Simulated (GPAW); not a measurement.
The system is Li2S.

```
CELL_PARAMETERS angstrom
0.00000 2.84450 2.84450
2.84450 0.00000 2.84450
2.84450 2.84450 0.00000
ATOMIC_POSITIONS crystal
S 0.00000 0.00000 0.00000
Li 0.75000 0.75000 0.75000
Li 0.25000 0.25000 0.25000
```

- Program: GPAW 26.7.0
- Task: single point
- Functional: PBE
- Potentials or basis: GPAW PAW data sets (gpaw-data 1.2.1)
- Cutoff: 800 eV
- Basis: pw
- k mesh: 8 × 8 × 8
- Occupations: fermi-dirac, width 0.05 eV
- Spin: no spin polarisation

On this cell: pressure 0.9 GPa; largest force zero by symmetry; band gap on the k mesh 3.38 eV, indirect (least direct gap 4.28 eV).

The same run follows on a disturbed copy (atoms moved at random, drawn with an rms of 0.05 Å):

```
CELL_PARAMETERS angstrom
0.00000 2.84450 2.84450
2.84450 0.00000 2.84450
2.84450 2.84450 0.00000
ATOMIC_POSITIONS crystal
S 0.00031 0.99598 0.01572
Li 0.73735 0.74867 0.74925
Li 0.24848 0.25826 0.24479
```

Problem. What changes?

Solution. The energy moves by +5.3 meV/atom; pressure 1.1 GPa; largest force 0.302 eV/Å; band gap on the k mesh 3.33 eV, indirect (least direct gap 4.23 eV).

Forces in eV/Å, atoms in the order of the input:
```
S   -0.099 -0.285  0.013
Li   0.076  0.177  0.089
Li   0.024  0.108 -0.101
```

Stress tensor (GPa, compression positive):
```
 1.10 -0.17 -0.09
-0.17  1.01 -0.07
-0.09 -0.07  1.15
```

A k mesh can miss the band edges.

Of two timed runs behind this (PBE single point; inputs of 3 atoms), the shorter took 7.7 s of wall time and the longer 54 s, on one thread of AMD EPYC 9B45 (Zen 5). The hosts were shared with other jobs.
